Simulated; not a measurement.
Debugging a relaxation of cell and ions of InCo3N, space group Pm-3m (unnamed code's Python interface).

`inco3n.py`:
```python
import itertools

import dft
from ase.data import atomic_numbers
import numpy as np
import spglib

TOLERANCE = 1e-09
MAX_SCF = 75
ECUT = 550
MESH = (1, 1, 1)
SMEARING = "Fermi-Dirac"
SMEARING_WIDTH = 0.05
XC = "LDA"
FORCE_TOL = 0.02

def edges_and_angles(cell):
    cell = np.asarray(cell)
    a, b, c = np.linalg.norm(cell, axis=1)
    cosines = cell[1] @ cell[2] / (b * c), cell[0] @ cell[2] / (a * c), cell[0] @ cell[1] / (a * b)
    return (a, b, c, *np.degrees(np.arccos(cosines)))

system = (
    dft.Lattice.of([3.827101, 0.0, 0.0], [0.0, 3.827101, 0.0], [0.0, 0.0, 3.827101])
    .atom("In", [0.0, 0.0, 0.0])
    .atom("Co", [0.5, 0.5, 0.0])
    .atom("Co", [0.5, 0.0, 0.5])
    .atom("Co", [0.0, 0.5, 0.5])
    .atom("N", [0.5, 0.5, 0.5])
    .moments(Co=1.8)
)

calculation = (
    system.calculation()
    .scf(tolerance=TOLERANCE, max_iterations=MAX_SCF)
    .basis(ECUT)
    .kpoints(*MESH)
    .spin(dft.SpinTreatment.COLLINEAR)
    .occupations(SMEARING, width=SMEARING_WIDTH)
    .functional(XC)
    .relax(force_tolerance=FORCE_TOL, max_steps=30, fix_cell=["angles"])
    .density()
)
steps = []


def collect(event):
    if event["event"] == "relax_step":
        steps.append(event["data"])


done = calculation.session().plan().execute(on_event=collect)
rep = done.report
for s in steps:
    flag = "" if s["accepted"] else "  (rejected)"
    print("step %2d  E = %.5f eV  largest force component = %.4f eV/A%s" % (s["step"], s["lagrangian_ev"], s["allowed_force_max_ev_ang"], flag))

first, last = steps[0], steps[-1]
symbols = [site.symbol for site in done.lattice.sites]
print(f"energy gained {first['lagrangian_ev'] - last['lagrangian_ev']:.4f} eV in {len(steps) - 1} steps")
for label, vectors in (("before", first["cell_ang"]), ("after", done.lattice.cell_ang)):
    print(label, "a b c (A) {:.4f} {:.4f} {:.4f}  angles {:.2f} {:.2f} {:.2f}".format(*edges_and_angles(vectors)), f" V = {abs(np.linalg.det(vectors)):.3f} A^3")
print("final stress xx yy zz (GPa, compression positive):", np.round(np.diag(rep["stress_gpa"]), 3) + 0.0)

print("relaxed fractional positions")
for site in done.lattice.sites:
    print(f"  {site.symbol:2s}", " ".join(f"{v % 1:8.5f}" for v in np.round(site.position_frac, 5)))

print("atom   start x y z (A)              end x y z (A)")
for symbol, a, b in zip(symbols, first["positions_ang"], last["positions_ang"]):
    print(f"{symbol:3s}", " ".join(f"{v:8.4f}" for v in a), "  ", " ".join(f"{v:8.4f}" for v in b))

fractions = [site.position_frac for site in done.lattice.sites]
numbers = [atomic_numbers[s] for s in symbols]
for tolerance in (1e-3, 1e-2, 1e-1):
    print(f"space group at {tolerance} A:", spglib.get_spacegroup((done.lattice.cell_ang, fractions, numbers), symprec=tolerance))

n_atoms = len(rep["lattice"]["sites"])
print("F =", round(rep["free_energy_ev"], 4), "eV for", n_atoms, "atoms")
print("E(sigma -> 0) =", round(rep["energy_sigma0_ev"], 4), "eV, TS =", round(rep["entropy_ts_ev"], 5), "eV")
print("closed by", rep["closed_by"], "after", rep["n_iterations"], "iterations")

print("energy terms (eV)")
for term, value in rep["components"].items():
    if abs(value) > 1e-9:
        print(f"  {term:26s} {value:16.5f}")

rho = done.density()
total = sum(channel.density_e_per_ang3 for channel in rho.channels[:2])
grid_cell = np.asarray(rho.fft_grid_basis) @ done.lattice.cell_ang
mesh = np.stack(np.meshgrid(*[np.arange(n) / n for n in rho.dims], indexing="ij"), axis=-1)
for site in done.lattice.sites:
    offset = mesh - site.position_ang @ np.linalg.inv(grid_cell)
    offset -= offset.round()
    distance = np.min([np.linalg.norm((offset + shift) @ grid_cell, axis=-1) for shift in itertools.product((-1, 0, 1), repeat=3)], axis=0)
    inside = [total[distance < radius].sum() * rho.cell_volume_ang3 / total.size for radius in (0.8, 1.0, 1.2)]
    print(site.symbol, "electrons within 0.8, 1.0, 1.2 A:", np.round(inside, 2))
```

```console
$ python inco3n.py
DeckWarning: relax.cell: scf.convergence.dr2_threshold = 1e-9 eV is looser than the 5e-10 eV advised for a relaxation that steers and ends on the stress (1e-10 eV for each atom of the cell: 5). What [...]
step  1  E = -21011.38876 eV  largest force component = 0.0000 eV/A
step  2  E = -21011.51144 eV  largest force component = 0.0000 eV/A
step  3  E = -21011.52504 eV  largest force component = 0.0000 eV/A
step  4  E = -21011.52516 eV  largest force component = 0.0000 eV/A
step  5  E = -21011.52559 eV  largest force component = 0.0000 eV/A
energy gained 0.1368 eV in 4 steps
before a b c (A) 3.8271 3.8271 3.8271  angles 90.00 90.00 90.00  V = 56.054 A^3
after a b c (A) 3.9040 3.9040 3.9040  angles 90.00 90.00 90.00  V = 59.503 A^3
final stress xx yy zz (GPa, compression positive): [-0.004 -0.004 -0.004]
relaxed fractional positions
  In  0.00000  0.00000  0.00000
  Co  0.50000  0.50000  0.00000
  Co  0.50000  0.00000  0.50000
  Co  0.00000  0.50000  0.50000
  N   0.50000  0.50000  0.50000
atom   start x y z (A)              end x y z (A)
In    0.0000   0.0000   0.0000      0.0000  -0.0000  -0.0000
Co    1.9136   1.9136   0.0000      1.9520   1.9520   0.0000
Co    1.9136   0.0000   1.9136      1.9520   0.0000   1.9520
Co    0.0000   1.9136   1.9136     -0.0000   1.9520   1.9520
N     1.9136   1.9136   1.9136      1.9520   1.9520   1.9520
space group at 0.001 A: Pm-3m (221)
space group at 0.01 A: Pm-3m (221)
space group at 0.1 A: Pm-3m (221)
F = -21011.5256 eV for 5 atoms
E(sigma -> 0) = -21011.4842 eV, TS = 0.0828 eV
closed by deck_thresholds after 9 iterations
energy terms (eV)
  e_band                           -704.73317
  e_kinetic                        1734.91036
  e_local                        -10759.66548
  e_nonlocal                       1842.83605
  e_hartree                        4546.21447
  e_xc                             -738.25407
  e_vxc                            -781.34383
  e_paw                           -8517.56421
  e_vpaw                          -1833.89993
  e_augmentation_tail                 0.00006
  e_ewald                         -9121.53930
  e_core_change                       1.61933
  e_smearing                         -0.08280
In electrons within 0.8, 1.0, 1.2 A: [ 7.92  9.54 10.48]
Co electrons within 0.8, 1.0, 1.2 A: [13.69 15.12 16.16]
Co electrons within 0.8, 1.0, 1.2 A: [13.69 15.12 16.16]
Co electrons within 0.8, 1.0, 1.2 A: [13.69 15.12 16.16]
N electrons within 0.8, 1.0, 1.2 A: [3.58 4.96 6.4 ]
```
(Warnings from the package without file and line, shortened.)

The script ran to its end, but the result can't be trusted. Why?

The fault: a single k-point is too coarse for this small cell. The change:

The script, `inco3n.py`:
```python
import itertools

import dft
from ase.data import atomic_numbers
import numpy as np
import spglib

TOLERANCE = 1e-09
MAX_SCF = 75
ECUT = 550
SMEARING = "Fermi-Dirac"
SMEARING_WIDTH = 0.05
XC = "LDA"
FORCE_TOL = 0.02

def edges_and_angles(cell):
    cell = np.asarray(cell)
    a, b, c = np.linalg.norm(cell, axis=1)
    cosines = cell[1] @ cell[2] / (b * c), cell[0] @ cell[2] / (a * c), cell[0] @ cell[1] / (a * b)
    return (a, b, c, *np.degrees(np.arccos(cosines)))

system = (
    dft.Lattice.of([3.827101, 0.0, 0.0], [0.0, 3.827101, 0.0], [0.0, 0.0, 3.827101])
    .atom("In", [0.0, 0.0, 0.0])
    .atom("Co", [0.5, 0.5, 0.0])
    .atom("Co", [0.5, 0.0, 0.5])
    .atom("Co", [0.0, 0.5, 0.5])
    .atom("N", [0.5, 0.5, 0.5])
    .moments(Co=1.8)
)

calculation = (
    system.calculation()
    .scf(tolerance=TOLERANCE, max_iterations=MAX_SCF)
    .basis(ECUT)
    .kpoints(7)
    .spin(dft.SpinTreatment.COLLINEAR)
    .occupations(SMEARING, width=SMEARING_WIDTH)
    .functional(XC)
    .relax(force_tolerance=FORCE_TOL, max_steps=30, fix_cell=["angles"])
    .density()
)
steps = []


def collect(event):
    if event["event"] == "relax_step":
        steps.append(event["data"])


done = calculation.session().plan().execute(on_event=collect)
rep = done.report
for s in steps:
    flag = "" if s["accepted"] else "  (rejected)"
    print("step %2d  E = %.5f eV  largest force component = %.4f eV/A%s" % (s["step"], s["lagrangian_ev"], s["allowed_force_max_ev_ang"], flag))

first, last = steps[0], steps[-1]
symbols = [site.symbol for site in done.lattice.sites]
print(f"energy gained {first['lagrangian_ev'] - last['lagrangian_ev']:.4f} eV in {len(steps) - 1} steps")
for label, vectors in (("before", first["cell_ang"]), ("after", done.lattice.cell_ang)):
    print(label, "a b c (A) {:.4f} {:.4f} {:.4f}  angles {:.2f} {:.2f} {:.2f}".format(*edges_and_angles(vectors)), f" V = {abs(np.linalg.det(vectors)):.3f} A^3")
print("final stress xx yy zz (GPa, compression positive):", np.round(np.diag(rep["stress_gpa"]), 3) + 0.0)

print("relaxed fractional positions")
for site in done.lattice.sites:
    print(f"  {site.symbol:2s}", " ".join(f"{v % 1:8.5f}" for v in np.round(site.position_frac, 5)))

print("atom   start x y z (A)              end x y z (A)")
for symbol, a, b in zip(symbols, first["positions_ang"], last["positions_ang"]):
    print(f"{symbol:3s}", " ".join(f"{v:8.4f}" for v in a), "  ", " ".join(f"{v:8.4f}" for v in b))

fractions = [site.position_frac for site in done.lattice.sites]
numbers = [atomic_numbers[s] for s in symbols]
for tolerance in (1e-3, 1e-2, 1e-1):
    print(f"space group at {tolerance} A:", spglib.get_spacegroup((done.lattice.cell_ang, fractions, numbers), symprec=tolerance))

n_atoms = len(rep["lattice"]["sites"])
print("F =", round(rep["free_energy_ev"], 4), "eV for", n_atoms, "atoms")
print("E(sigma -> 0) =", round(rep["energy_sigma0_ev"], 4), "eV, TS =", round(rep["entropy_ts_ev"], 5), "eV")
print("closed by", rep["closed_by"], "after", rep["n_iterations"], "iterations")

print("energy terms (eV)")
for term, value in rep["components"].items():
    if abs(value) > 1e-9:
        print(f"  {term:26s} {value:16.5f}")

rho = done.density()
total = sum(channel.density_e_per_ang3 for channel in rho.channels[:2])
grid_cell = np.asarray(rho.fft_grid_basis) @ done.lattice.cell_ang
mesh = np.stack(np.meshgrid(*[np.arange(n) / n for n in rho.dims], indexing="ij"), axis=-1)
for site in done.lattice.sites:
    offset = mesh - site.position_ang @ np.linalg.inv(grid_cell)
    offset -= offset.round()
    distance = np.min([np.linalg.norm((offset + shift) @ grid_cell, axis=-1) for shift in itertools.product((-1, 0, 1), repeat=3)], axis=0)
    inside = [total[distance < radius].sum() * rho.cell_volume_ang3 / total.size for radius in (0.8, 1.0, 1.2)]
    print(site.symbol, "electrons within 0.8, 1.0, 1.2 A:", np.round(inside, 2))
```

After the fix:

```console
$ python inco3n.py
DeckWarning: relax.cell: scf.convergence.dr2_threshold = 1e-9 eV is looser than the 5e-10 eV advised for a relaxation that steers and ends on the stress (1e-10 eV for each atom of the cell: 5). What [...]
step  1  E = -21020.15873 eV  largest force component = 0.0000 eV/A
step  2  E = -21020.28411 eV  largest force component = 0.0000 eV/A
step  3  E = -21020.30360 eV  largest force component = 0.0000 eV/A
step  4  E = -21020.30386 eV  largest force component = 0.0000 eV/A
step  5  E = -21020.30311 eV  largest force component = 0.0000 eV/A
energy gained 0.1444 eV in 4 steps
before a b c (A) 3.8271 3.8271 3.8271  angles 90.00 90.00 90.00  V = 56.054 A^3
after a b c (A) 3.7491 3.7491 3.7491  angles 90.00 90.00 90.00  V = 52.695 A^3
final stress xx yy zz (GPa, compression positive): [0.013 0.013 0.013]
relaxed fractional positions
  In  0.00000  0.00000  0.00000
  Co  0.50000  0.50000  0.00000
  Co  0.50000  0.00000  0.50000
  Co  0.00000  0.50000  0.50000
  N   0.50000  0.50000  0.50000
atom   start x y z (A)              end x y z (A)
In    0.0000   0.0000   0.0000     -0.0000   0.0000   0.0000
Co    1.9136   1.9136   0.0000      1.8745   1.8745  -0.0000
Co    1.9136   0.0000   1.9136      1.8745  -0.0000   1.8745
Co    0.0000   1.9136   1.9136     -0.0000   1.8745   1.8745
N     1.9136   1.9136   1.9136      1.8745   1.8745   1.8745
space group at 0.001 A: Pm-3m (221)
space group at 0.01 A: Pm-3m (221)
space group at 0.1 A: Pm-3m (221)
F = -21020.3031 eV for 5 atoms
E(sigma -> 0) = -21020.2859 eV, TS = 0.03437 eV
closed by deck_thresholds after 10 iterations
energy terms (eV)
  e_band                           -615.57648
  e_kinetic                        1747.53926
  e_local                        -10094.70068
  e_nonlocal                       1812.82339
  e_hartree                        4260.63781
  e_xc                             -748.50416
  e_vxc                            -794.48113
  e_paw                           -8501.12438
  e_vpaw                          -1808.03262
  e_augmentation_tail                 0.00006
  e_ewald                         -9498.55937
  e_core_change                       1.61933
  e_smearing                         -0.03437
In electrons within 0.8, 1.0, 1.2 A: [ 7.81  9.54 10.79]
Co electrons within 0.8, 1.0, 1.2 A: [13.57 15.03 16.29]
Co electrons within 0.8, 1.0, 1.2 A: [13.57 15.03 16.29]
Co electrons within 0.8, 1.0, 1.2 A: [13.57 15.03 16.29]
N electrons within 0.8, 1.0, 1.2 A: [3.64 5.06 6.83]
```
(Warnings from the package without file and line, shortened.)

Total energies depend on the potentials; only differences at equal settings carry meaning. A total without «per atom» is that of the whole cell that was run. Other magnetic orders than the one started from may lie lower. Forces vanish by symmetry, so the ions can't move, and the end may be a saddle. The energy terms are those on the plane-wave grid, with the one-centre PAW part apart; e_band, e_vxc and e_vpaw aren't summands of the total. The mesh is modest for a metal, so energies can be off by several to tens of meV an atom and pressures by half a GPa or more; differences at equal mesh fare better. Energies along a relaxation are free energies. Rows at an unchanged volume are solved on a plane-wave basis chosen afresh for that cell, so the energy can jump there; the script counts such rows among its steps. Grid values close to the nuclei reflect the PAW or pseudopotential construction, not the all-electron fields. This cell is a computed structure, which may not be the phase found in nature. Levels are Kohn-Sham eigenvalues on this mesh, without spin-orbit coupling. Finished in 54 s on 1 thread of Intel(R) Xeon(R) Platinum 8259CL CPU @ 2.50GHz (Skylake/Cascade Lake) (shared host), peak memory 0.55 GiB.
